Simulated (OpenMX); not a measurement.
# PbF2 (Fluorocronite) (Fm-3m) in OpenMX: reference runs, part 3 of 3

OpenMX 3.8.5.

## Step 5: Single point, PBE, 17.70 Å³/atom (volume scaled by 1.02)

Contents of PbF2.dat:

```
System.CurrrentDirectory             ./
System.Name                          PbF2
DATA.PATH                            ./DFT_DATA13
level.of.stdout                      1
level.of.fileout                     0
Species.Number                       2
<Definition.of.Atomic.Species
  Pb  Pb8.0-s3p2d2f1         Pb_PBE13
  F   F6.0-s2p2d1            F_PBE13
Definition.of.Atomic.Species>

Atoms.Number                         3
Atoms.SpeciesAndCoordinates.Unit     FRAC
<Atoms.SpeciesAndCoordinates
    1  Pb    0.0000000000    0.0000000000    0.0000000000   7.000  7.000
    2  F     0.7500000000    0.7500000000    0.7500000000   3.500  3.500
    3  F     0.2500000000    0.2500000000    0.2500000000   3.500  3.500
Atoms.SpeciesAndCoordinates>

Atoms.UnitVectors.Unit               Ang
<Atoms.UnitVectors
     0.0000000000    2.9832874594    2.9832874594
     2.9832874594    0.0000000000    2.9832874594
     2.9832874594    2.9832874594    0.0000000000
Atoms.UnitVectors>

scf.XcType                           GGA-PBE
scf.SpinPolarization                 off
scf.ElectronicTemperature            580.226
scf.maxIter                          100
scf.EigenvalueSolver                 band
scf.Kgrid                            9 9 9
scf.Mixing.Type                      rmm-diisk
scf.Init.Mixing.Weight               0.05
scf.Min.Mixing.Weight                0.001
scf.Max.Mixing.Weight                0.3
scf.Mixing.History                   25
scf.Mixing.StartPulay                8
scf.criterion                        1.0e-8
MD.Type                              nomd
scf.Ngrid                            45 45 45
scf.energycutoff                     500.0
```

Potentials or basis: OpenMX 2013 PBE set, Pb8.0-s3p2d2f1, F6.0-s2p2d1, fixed grid of 45 × 45 × 45 points.

Command:

```sh
$ openmx PbF2.dat -nt 1 > PbF2.std
```

PbF2.out:

```text
Required cutoff energy (Ryd) for 3D-grids = 471.6265
      Used cutoff energy (Ryd) for 3D-grids = 471.6265, 471.6265, 471.6265
  Num. of grids of a-, b-, and c-axes = 45, 45, 45

  Num.Grid1.    45
  Num.Grid2.    45
  Num.Grid3.    45

  Cell_Volume =    358.353632013334 (Bohr^3)
  GridVol     =      0.003932550146 (Bohr^3)
  Cell vectors (bohr) of the grid cell (gtv)
    gtv_a =  0.000000000000,  0.125279907632,  0.125279907632
    gtv_b =  0.125279907632,  0.000000000000,  0.125279907632
    gtv_c =  0.125279907632,  0.125279907632,  0.000000000000
    |gtv_a| =  0.177172544466
    |gtv_b| =  0.177172544466
    |gtv_c| =  0.177172544466

***********************************************************

***********************************************************
                  SCF history at MD= 1
***********************************************************

   SCF=   1  NormRD=  1.000000000000  Uele= -18.000303005349
   SCF=   2  NormRD=  2.250992097496  Uele= -17.844137974728
   SCF=   3  NormRD=  2.198339384929  Uele= -17.823096000544
   SCF=   4  NormRD=  1.092236890756  Uele= -17.385575932793
   SCF=   5  NormRD=  0.509116558090  Uele= -17.107044407017
   SCF=   6  NormRD=  0.407837616034  Uele= -17.012744086869
   SCF=   7  NormRD=  0.297901009537  Uele= -17.014611827176
   SCF=   8  NormRD=  0.208997560663  Uele= -17.018573673081
   SCF=   9  NormRD=  0.010380258310  Uele= -17.011001706723
   SCF=  10  NormRD=  0.009409588517  Uele= -16.997572125257
   SCF=  11  NormRD=  0.000448061460  Uele= -16.997819291881
   SCF=  12  NormRD=  0.000080076929  Uele= -16.997723278540
   SCF=  13  NormRD=  0.000015169043  Uele= -16.997660930570
   SCF=  14  NormRD=  0.000001282227  Uele= -16.997668886278
   SCF=  15  NormRD=  0.000000496419  Uele= -16.997669321567
   SCF=  16  NormRD=  0.000000080778  Uele= -16.997669556676
   SCF=  17  NormRD=  0.000000006150  Uele= -16.997669598861
   SCF=  18  NormRD=  0.000000000833  Uele= -16.997669601912

***********************************************************
        Total energy (Hartree) at MD = 1
***********************************************************

  Uele.        -16.997669601912

  Ukin.         71.010644581846
  UH0.       -1334.514471023640
  UH1.           0.042918278635
  Una.         -47.622419177647
  Unl.         -18.134916333643
  Uxc0.        -12.116214593183
  Uxc1.        -12.116214593183
  Ucore.      1239.429506337829
  Uhub.          0.000000000000
  Ucs.           0.000000000000
  Uzs.           0.000000000000
  Uzo.           0.000000000000
  Uef.           0.000000000000
  UvdW           0.000000000000
  Utot.       -114.021166522984

  Note:
[... 19 lines left out ...]
  (see also PRB 72, 045121(2005) for the energy contributions)

  Chemical potential (Hartree)      -0.156250000000

***********************************************************
           Eigenvalues (Hartree) of SCF KS-eq.
***********************************************************

   Chemical Potential (Hatree) =  -0.15625000000000
   Number of States            =  28.00000000000001
   Eigenvalues
              Up-spin           Down-spin

   kloop=0
   k1=  -0.44444 k2=  -0.44445 k3=  -0.44444

    1   -1.02629962956318  -1.02629962956318
    2   -1.02255371214671  -1.02255371214671
    3   -0.78854797644297  -0.78854797644297
    4   -0.78854797634046  -0.78854797634046
    5   -0.78594281928404  -0.78594281928404
    6   -0.78594281291425  -0.78594281291425
[... 37 lines left out ...]
   19    0.26893434017919   0.26893434017919
   20    0.29173887247080   0.29173887247080
   [... 32 higher levels ...]

   [... 362 further k-points ...]

   kloop=364
   k1=   0.00000 k2=  -0.00000 k3=   0.00000

    1   -1.03509769744479  -1.03509769744479
    2   -1.01455065850328  -1.01455065850328
    3   -0.78920944457835  -0.78920944457835
    4   -0.78891546647886  -0.78891546647886
    5   -0.78891546543626  -0.78891546543626
    6   -0.78706014300152  -0.78706014300152
[... 12 lines left out ...]
   19    0.34466321005593   0.34466321005593
   20    0.34466321521585   0.34466321521585
   [... 32 higher levels ...]

***********************************************************
                   Mulliken populations
***********************************************************

  Total spin moment (muB)   0.000000000

                    Up spin      Down spin     Sum           Diff
      1   Pb      6.441243546  6.441243546  12.882487091   0.000000000
      2    F      3.779378227  3.779378227   7.558756454   0.000000000
      3    F      3.779378227  3.779378227   7.558756454   0.000000000

 Sum of MulP: up   =    14.00000 down          =    14.00000
              total=    28.00000 ideal(neutral)=    28.00000

  Decomposed Mulliken populations

    1   Pb          Up spin      Down spin     Sum           Diff
            multiple
  s           0    0.994904575  0.994904575   1.989809150   0.000000000
   sum over m      0.994904575  0.994904575   1.989809150   0.000000000
  s           1    0.000532028  0.000532028   0.001064057   0.000000000
   sum over m      0.000532028  0.000532028   0.001064057   0.000000000
  s           2    0.002857836  0.002857836   0.005715672   0.000000000
   sum over m      0.002857836  0.002857836   0.005715672   0.000000000
   sum over m+mul  0.998294439  0.998294439   1.996588879   0.000000000
  px          0    0.116078986  0.116078986   0.232157971   0.000000000
  py          0    0.116079086  0.116079086   0.232158172   0.000000000
  pz          0    0.116079091  0.116079091   0.232158182   0.000000000
   sum over m      0.348237163  0.348237163   0.696474326   0.000000000
  px          1    0.001891106  0.001891106   0.003782212   0.000000000
  py          1    0.001891125  0.001891125   0.003782250   0.000000000
  pz          1    0.001891127  0.001891127   0.003782253   0.000000000
   sum over m      0.005673357  0.005673357   0.011346714   0.000000000
   sum over m+mul  0.353910520  0.353910520   0.707821040   0.000000000
  d3z^2-r^2   0    0.999567997  0.999567997   1.999135994   0.000000000
  dx^2-y^2    0    0.999567995  0.999567995   1.999135990   0.000000000
  dxy         0    0.999289459  0.999289459   1.998578918   0.000000000
  dxz         0    0.999289458  0.999289458   1.998578915   0.000000000
  dyz         0    0.999289461  0.999289461   1.998578922   0.000000000
   sum over m      4.997004369  4.997004369   9.994008739   0.000000000
  d3z^2-r^2   1    0.013096825  0.013096825   0.026193651   0.000000000
  dx^2-y^2    1    0.013096850  0.013096850   0.026193701   0.000000000
  dxy         1    0.014814750  0.014814750   0.029629500   0.000000000
  dxz         1    0.014814756  0.014814756   0.029629511   0.000000000
  dyz         1    0.014814776  0.014814776   0.029629552   0.000000000
   sum over m      0.070637958  0.070637958   0.141275915   0.000000000
   sum over m+mul  5.067642327  5.067642327  10.135284654   0.000000000
  f5z^2-3r^2  0    0.002782278  0.002782278   0.005564555   0.000000000
  f5xz^2-xr^2 0    0.001174741  0.001174741   0.002349482   0.000000000
  f5yz^2-yr^2 0    0.001174741  0.001174741   0.002349481   0.000000000
  fzx^2-zy^2  0    0.000210221  0.000210221   0.000420442   0.000000000
  fxyz        0    0.012418766  0.012418766   0.024837533   0.000000000
  fx^3-3*xy^2 0    0.001817754  0.001817754   0.003635509   0.000000000
  f3yx^2-y^3  0    0.001817758  0.001817758   0.003635517   0.000000000
   sum over m      0.021396259  0.021396259   0.042792519   0.000000000
   sum over m+mul  0.021396259  0.021396259   0.042792519   0.000000000

    2    F          Up spin      Down spin     Sum           Diff
            multiple
  s           0    0.976666458  0.976666458   1.953332916   0.000000000
   sum over m      0.976666458  0.976666458   1.953332916   0.000000000
  s           1    0.003361016  0.003361016   0.006722032   0.000000000
   sum over m      0.003361016  0.003361016   0.006722032   0.000000000
   sum over m+mul  0.980027474  0.980027474   1.960054948   0.000000000
  px          0    0.929684107  0.929684107   1.859368213   0.000000000
  py          0    0.929684023  0.929684023   1.859368045   0.000000000
  pz          0    0.929684012  0.929684012   1.859368024   0.000000000
   sum over m      2.789052141  2.789052141   5.578104283   0.000000000
  px          1    0.001637259  0.001637259   0.003274518   0.000000000
  py          1    0.001637264  0.001637264   0.003274527   0.000000000
  pz          1    0.001637264  0.001637264   0.003274529   0.000000000
[... 20 lines left out ...]
   sum over m      2.789052141  2.789052141   5.578104283   0.000000000
  px          1    0.001637259  0.001637259   0.003274518   0.000000000
  py          1    0.001637264  0.001637264   0.003274527   0.000000000
  pz          1    0.001637264  0.001637264   0.003274529   0.000000000
   sum over m      0.004911787  0.004911787   0.009823574   0.000000000
   sum over m+mul  2.793963929  2.793963929   5.587927857   0.000000000
  d3z^2-r^2   0    0.000610201  0.000610201   0.001220402   0.000000000
  dx^2-y^2    0    0.000610202  0.000610202   0.001220404   0.000000000
  dxy         0    0.001388805  0.001388805   0.002777611   0.000000000
  dxz         0    0.001388806  0.001388806   0.002777612   0.000000000
  dyz         0    0.001388811  0.001388811   0.002777622   0.000000000
   sum over m      0.005386825  0.005386825   0.010773649   0.000000000
   sum over m+mul  0.005386825  0.005386825   0.010773649   0.000000000

***********************************************************
       xyz-coordinates (Ang) and forces (Hartree/Bohr)
***********************************************************

<coordinates.forces
  3
    1    Pb     0.00000   0.00000   0.00000   0.000000000116 -0.000000000000 -0.000000000000
    2     F     4.47493   4.47493   4.47493  -0.000126354516 -0.000126390716 -0.000126415189
    3     F     1.49164   1.49164   1.49164   0.000126354399  0.000126390716  0.000126415189
coordinates.forces>

***********************************************************
       Fractional coordinates of the final structure
***********************************************************

     1     Pb     0.00000000000000   0.00000000000000   0.00000000000000
     2      F     0.75000000000000   0.75000000000000   0.75000000000000
     3      F     0.25000000000000   0.25000000000000   0.25000000000000
```

Hardware: 1 thread of Arm Neoverse V1, shared host.

What came out:

* Free energy: -3102.6740 eV
* Band gap on the k mesh: 4.43 eV, indirect (least direct gap 4.59 eV)
* Mulliken charges: Pb +1.12; F -0.56 e

Caveat: the basis has few d functions beyond the semicore shells, which can make volumes several per cent too large; Mulliken charges move with the basis; spin-orbit coupling is left out, which as a rule narrows the gap of such compounds by several tenths of an eV; an odd mesh through Γ misses points on the zone boundary, where band edges often lie; the basis of atomic orbitals isn't converged, which shifts pressures, moduli and gaps.

## Step 6: Single point, PBE, 16.66 Å³/atom (volume scaled by 0.96)

Changes to PbF2.dat since step 5:

```diff
@@ -21,5 +21,5 @@
 <Atoms.UnitVectors
-     0.0000000000    2.9832874594    2.9832874594
-     2.9832874594    0.0000000000    2.9832874594
-     2.9832874594    2.9832874594    0.0000000000
+     0.0000000000    2.9236056305    2.9236056305
+     2.9236056305    0.0000000000    2.9236056305
+     2.9236056305    2.9236056305    0.0000000000
 Atoms.UnitVectors>
```

Potentials or basis: OpenMX 2013 PBE set, Pb8.0-s3p2d2f1, F6.0-s2p2d1, fixed grid of 45 × 45 × 45 points.

Command:

```sh
$ openmx PbF2.dat -nt 1 > PbF2.std
```

Hardware: 1 thread of Arm Neoverse V1, shared host.

The run converged. Its results:

| Item | Value |
| --- | --- |
| Free energy | -3102.5856 eV |
| Band gap on the k mesh | 4.40 eV, indirect (least direct gap 4.58 eV) |
| Mulliken charges | Pb +1.12; F -0.56 e |

Caveat: the basis has few d functions beyond the semicore shells, which can make volumes several per cent too large; Mulliken charges move with the basis; spin-orbit coupling is left out, which as a rule narrows the gap of such compounds by several tenths of an eV; an odd mesh through Γ misses points on the zone boundary, where band edges often lie; the basis of atomic orbitals isn't converged, which shifts pressures, moduli and gaps.

## Step 7: Single point, PBE, 18.05 Å³/atom (volume scaled by 1.04)

Changes to PbF2.dat since step 6:

```diff
@@ -21,5 +21,5 @@
 <Atoms.UnitVectors
-     0.0000000000    2.9236056305    2.9236056305
-     2.9236056305    0.0000000000    2.9236056305
-     2.9236056305    2.9236056305    0.0000000000
+     0.0000000000    3.0026599987    3.0026599987
+     3.0026599987    0.0000000000    3.0026599987
+     3.0026599987    3.0026599987    0.0000000000
 Atoms.UnitVectors>
```

Command:

```sh
$ openmx PbF2.dat -nt 1 > PbF2.std
```

The run converged. Its results:

```
Free energy            : -3102.6827 eV
Band gap on the k mesh : 4.42 eV, indirect (least direct gap 4.59 eV)
Mulliken charges       : Pb +1.12; F -0.56 e
```

Caveat: the basis has few d functions beyond the semicore shells, which can make volumes several per cent too large; Mulliken charges move with the basis; spin-orbit coupling is left out, which as a rule narrows the gap of such compounds by several tenths of an eV; an odd mesh through Γ misses points on the zone boundary, where band edges often lie; the basis of atomic orbitals isn't converged, which shifts pressures, moduli and gaps.

## Step 8: Single point, PBE, 16.31 Å³/atom (volume scaled by 0.94)

Changes to PbF2.dat since step 7:

```diff
@@ -21,5 +21,5 @@
 <Atoms.UnitVectors
-     0.0000000000    3.0026599987    3.0026599987
-     3.0026599987    0.0000000000    3.0026599987
-     3.0026599987    3.0026599987    0.0000000000
+     0.0000000000    2.9031601670    2.9031601670
+     2.9031601670    0.0000000000    2.9031601670
+     2.9031601670    2.9031601670    0.0000000000
 Atoms.UnitVectors>
```

Command:

```sh
$ openmx PbF2.dat -nt 1 > PbF2.std
```

Hardware: 1 thread of Arm Neoverse V1, shared host.

It converged, with:

* Free energy: -3102.5309 eV
* Band gap on the k mesh: 4.39 eV, indirect (least direct gap 4.57 eV)
* Mulliken charges: Pb +1.12; F -0.56 e

Caveat: the basis has few d functions beyond the semicore shells, which can make volumes several per cent too large; Mulliken charges move with the basis; spin-orbit coupling is left out, which as a rule narrows the gap of such compounds by several tenths of an eV; an odd mesh through Γ misses points on the zone boundary, where band edges often lie; the basis of atomic orbitals isn't converged, which shifts pressures, moduli and gaps.

## Step 9: Single point, PBE, 18.39 Å³/atom (volume scaled by 1.06)

Changes to PbF2.dat since step 8:

```diff
@@ -21,5 +21,5 @@
 <Atoms.UnitVectors
-     0.0000000000    2.9031601670    2.9031601670
-     2.9031601670    0.0000000000    2.9031601670
-     2.9031601670    2.9031601670    0.0000000000
+     0.0000000000    3.0217857373    3.0217857373
+     3.0217857373    0.0000000000    3.0217857373
+     3.0217857373    3.0217857373    0.0000000000
 Atoms.UnitVectors>
```

Potentials or basis: OpenMX 2013 PBE set, Pb8.0-s3p2d2f1, F6.0-s2p2d1, fixed grid of 45 × 45 × 45 points.

Command:

```sh
$ openmx PbF2.dat -nt 1 > PbF2.std
```

It converged, with:

```yaml
Free_energy: -3102.6827 eV
Band_gap_on_the_k_mesh: 4.41 eV, indirect (least direct gap 4.58 eV)
Mulliken_charges: Pb +1.12; F -0.56 e
```

Caveat: the basis has few d functions beyond the semicore shells, which can make volumes several per cent too large; Mulliken charges move with the basis; spin-orbit coupling is left out, which as a rule narrows the gap of such compounds by several tenths of an eV; an odd mesh through Γ misses points on the zone boundary, where band edges often lie; the basis of atomic orbitals isn't converged, which shifts pressures, moduli and gaps.

## Step 10: Equation of state, PBE

Potentials or basis: OpenMX 2013 PBE set, Pb8.0-s3p2d2f1, F6.0-s2p2d1, fixed grid of 45 × 45 × 45 points.

This step only gathers the single runs of the series.

What came out:

```yaml
Equilibrium_volume: 18.22 Å³/atom
Bulk_modulus: 66 GPa
Pressure_derivative_of_the_bulk_modulus: 4.9
```

Energy against volume, from the lowest point:
| volume (Å³/atom) | energy (meV/atom) |
| --- | --- |
| 16.313 | 50.61 |
| 16.660 | 32.40 |
| 17.007 | 18.71 |
| 17.354 | 9.02 |
| 17.701 | 2.91 |
| 18.048 | 0.03 |
| 18.395 | 0.00 |

Caveat: the basis has few d functions beyond the semicore shells, which can make volumes several per cent too large; volumes in these bases differ from converged ones by about 1 %, for some elements by several; the basis of atomic orbitals isn't converged, which shifts pressures, moduli and gaps.

## Step 11: Overview

| task | potentials or basis | cell | max SCF cycles | grid points, held for all volumes | gap on the mesh (eV) | pressure (GPa) |
| --- | --- | --- | --- | --- | --- | --- |
| single point | OpenMX 2013 PBE set, Pb8.0-s3p2d2f1, F6.0-s2p2d1, grid cutoff 500 Ry | as given | 100 | - | 4.42 | 3.6 |
| single point | OpenMX 2013 PBE set, Pb8.0-s3p2d2f1, F6.0-s2p2d1, grid cutoff 500 Ry | atoms moved at random, drawn with an rms of 0.05 Å | 100 | - | 4.38 | 3.9 |
| equation of state | OpenMX 2013 PBE set, Pb8.0-s3p2d2f1, F6.0-s2p2d1, fixed grid of 45 × 45 × 45 points | as given | - | 45 × 45 × 45 | - | - |

Alike in all rows: level PBE; no spin polarisation; k mesh 9 × 9 × 9; smearing fermi-dirac 0.05 eV.

Caveats: the basis has few d functions beyond the semicore shells, which can make volumes several per cent too large; the basis of atomic orbitals isn't converged, which shifts pressures, moduli and gaps; spin-orbit coupling is left out, which as a rule narrows the gap of such compounds by several tenths of an eV (some runs); an odd mesh through Γ misses points on the zone boundary, where band edges often lie (some runs); volumes in these bases differ from converged ones by about 1 %, for some elements by several (some runs).

Absolute energies hang on the potentials; compare differences alone.
